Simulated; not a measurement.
## CuPt: pressure against volume

CuPt, R-3m, a = 2.740 Å, c = 12.930 Å. The structure is a Materials Project entry; whether it is the stable form wasn't checked. The program: PBE, PAW, 420 eV, Γ-centred 18×18×18 mesh on 2 atoms, Gaussian smearing 0.10 eV; no spin polarisation. Shape and atoms are relaxed at each volume; pressure is positive in compression.

| V (Å³/atom) | P (GPa) |
| --- | --- |
| 12.332 | ? |
| 12.752 | 23.62 |
| 13.173 | 14.23 |
| 13.593 | 6.44 |
| 14.014 | -0.02 |
| 14.434 | -5.37 |
| 14.854 | -9.79 |
| 15.415 | -14.49 |

Problem. Take V0 = 14.014 Å³/atom, count pressures from its P0 = -0.02 GPa, fit the third-order Birch–Murnaghan form to the other rows, and predict the missing pressure.

Solution. With the Eulerian strain f = ½[(V0/V)^(2/3) − 1] and y = (P − P0)/[3f(1 + 2f)^(5/2)], the form is the line y = B0 + 1.5 B0 (B0′ − 4) f. Rows (f, y): 0.03247, 207.4; 0.02106, 203.4; 0.01027, 199.3; -0.00975, 192.1; -0.01903, 188.6; -0.03077, 183.7. Means f = 0.0007083, y = 195.75; Σ(Δf)² = 0.003004, ΣΔfΔy = 1.118; the slope is their ratio. y = 195.5 + 372.2 f GPa, so B0 = 195.5 GPa and B0′ = 4 + 2 × (372.2)/(3 × 195.5) = 5.27. At V = 12.332, f = 0.04449, y = 212.06 and P = 35.01 GPa. The run gave 34.93 GPa, so the fit is 0.08 GPa too high, a small miss on the scale of the series.

Spin–orbit coupling is left out, which can shift energies with elements as heavy as these.

Wall times with 2 atoms in the input, where recorded: PBE fixed-volume relaxation (7 runs), 62 to 92 s each; PBE cell relaxation, 2.2 min. They ran on one thread of Arm Neoverse V2. Launch command: `dft run input.yaml --threads 1 --pin off --max-ram 2560MiB --backend cpu --events-out ev --progress --plain --runs-dir out`. The times give a sense of scale, and aren't a controlled comparison. The hosts were shared with other jobs. The program was a development build.
